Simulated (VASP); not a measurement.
Crystal: TaSe2.

```
CELL_PARAMETERS angstrom
3.50985 0.00000 0.00000
-1.75492 3.03962 0.00000
0.00000 0.00000 6.59960
ATOMIC_POSITIONS crystal
Ta 0.00000 0.00000 0.00000
Se 0.33333 0.66667 0.24661
Se 0.66667 0.33333 0.75339
```

The cell is a database's computed one.

* Program: VASP 6.6.1
* Task: relaxation of cell and atoms
* Functional: PBE
* Dispersion: TS
* Potentials or basis: VASP PAW PBE potentials, release 64 (Ta_pv, Se)
* Cutoff: 600 eV
* k mesh: 9 × 9 × 4
* Occupations: fermi-dirac, width 0.05 eV
* Spin: no spin polarisation

At the start: pressure -0.2 GPa; volume 23.47 Å³/atom.

Task: How do energy, volume and symmetry change on relaxing?

Result: Over 29 steps the energy falls by 19.6 meV/atom and the volume is 21.22 Å³/atom (-9.6 %); space group P-3m1 (No. 164, to 0.05 Å).

Step by step:
```csv
step,energy change (eV),largest force (eV/Å),pressure (GPa),volume (Å³)
1,0.0000,0.3521,-0.19,70.41
2,-0.0142,0.0776,-1.07,70.12
3,-0.0155,0.0162,-1.29,70.06
4,-0.0215,0.1995,0.41,68.40
5,-0.0216,0.1810,0.25,68.56
6,-0.0248,0.1216,0.12,68.14
7,-0.0284,0.0248,-0.13,67.11
8,-0.0308,0.0167,-0.07,66.80
9,-0.0375,0.0098,0.23,65.87
10,-0.0473,0.0629,0.96,64.02
11,-0.0335,0.1252,3.35,60.35
12,-0.0482,0.1296,1.56,63.29
13,-0.0524,0.0528,1.07,63.21
14,-0.0568,0.1200,0.01,63.04
15,-0.0567,0.1095,0.07,63.05
16,-0.0574,0.0878,0.11,63.06
17,-0.0584,0.0219,0.25,63.10
18,-0.0584,0.0043,0.31,63.11
19,-0.0587,0.0272,0.01,63.28
20,-0.0587,0.0275,0.02,63.29
21,-0.0587,0.0241,0.02,63.31
22,-0.0587,0.0141,0.03,63.37
23,-0.0586,0.0057,0.07,63.49
24,-0.0582,0.0444,0.10,63.74
25,-0.0586,0.0151,0.04,63.55
26,-0.0586,0.0071,0.00,63.60
27,-0.0587,0.0070,-0.11,63.69
28,-0.0587,0.0038,-0.09,63.67
29,-0.0587,0.0013,-0.04,63.66
```

Final structure:
```cif
data_structure
_symmetry_space_group_name_H-M 'P 1'
_symmetry_Int_Tables_number 1
_cell_length_a 3.4589
_cell_length_b 3.4589
_cell_length_c 6.1439
_cell_angle_alpha 90.000
_cell_angle_beta 90.000
_cell_angle_gamma 120.000
_cell_volume 63.66
loop_
_atom_site_label
_atom_site_type_symbol
_atom_site_fract_x
_atom_site_fract_y
_atom_site_fract_z
_atom_site_occupancy
Ta1 Ta 0.00000 0.00000 0.00000 1
Se1 Se 0.33333 0.66667 0.27162 1
Se2 Se 0.66667 0.33333 0.72838 1
```

Caveat: atom-pairwise D2, TS and ULG terms overbind metals.

Timing: the VASP run behind this (3 atoms in its input) took 12 min of wall time on one MPI rank of Intel Xeon Platinum 8375C (Ice Lake). Command: `mpirun -np 1 vasp_std > vasp.out`. The host was shared, so the time is rough.
